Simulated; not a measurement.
HfPt

```xyz
2
Lattice="3.2300 0.0000 0.0000 0.0000 3.2300 0.0000 0.0000 0.0000 3.2300" Properties=species:S:1:pos:R:3 pbc="T T T"
Hf    0.0000    0.0000    0.0000
Pt    1.6150    1.6150    1.6150
```

Atoms are numbered in the order listed.

The geometry is COD entry 1522741, unchecked; take it as a test cell.

No spin–orbit coupling, which matters for the heavy atoms here.

All numbers are computed: DFT, PBE, all-electron LAPW, scalar-relativistic; DFT, PBE, PAW with the program's default frozen-core files, scalar-relativistic.

For LAPW: a Γ-centred 11×11×11 k mesh, Fermi–Dirac smearing of 0.03 eV, basis error target 1 meV/atom, no spin polarisation. PAW takes a cutoff of 420 eV at this cell. The runs share mesh, smearing and spin set-up. Values come from LAPW unless marked.

| Quantity | Value |
| --- | --- |
| Pressure at this cell | 21.2 GPa |
| Band gap | none: bands cross the Fermi level, a metal |
| Density of states at the Fermi level (0.2 eV bin) | 1.52 states/eV per cell |
| Löwdin charges (with 0.22 e of the cell spilling out of the atomic basis, so their sizes and signs hang on that basis) | Hf1 0.01, Pt2 0.21 e |
| Bader charges (from the PAW run) | Hf1 +1.63, Pt2 -1.63 e |
| Volume per atom | 16.85 Å³ |

Of two timed runs behind this (inputs of 2 atoms), the shorter took 12 s of wall time and the longer 25 s, on one thread of Intel Xeon 6975P-C (Granite Rapids). Launch command: `dft run input.yaml --threads 1 --pin off --max-ram 2048MiB --backend cpu --events-out ev --progress --plain --runs-dir out`. The hosts were shared, so the times are rough. The program was a development build.
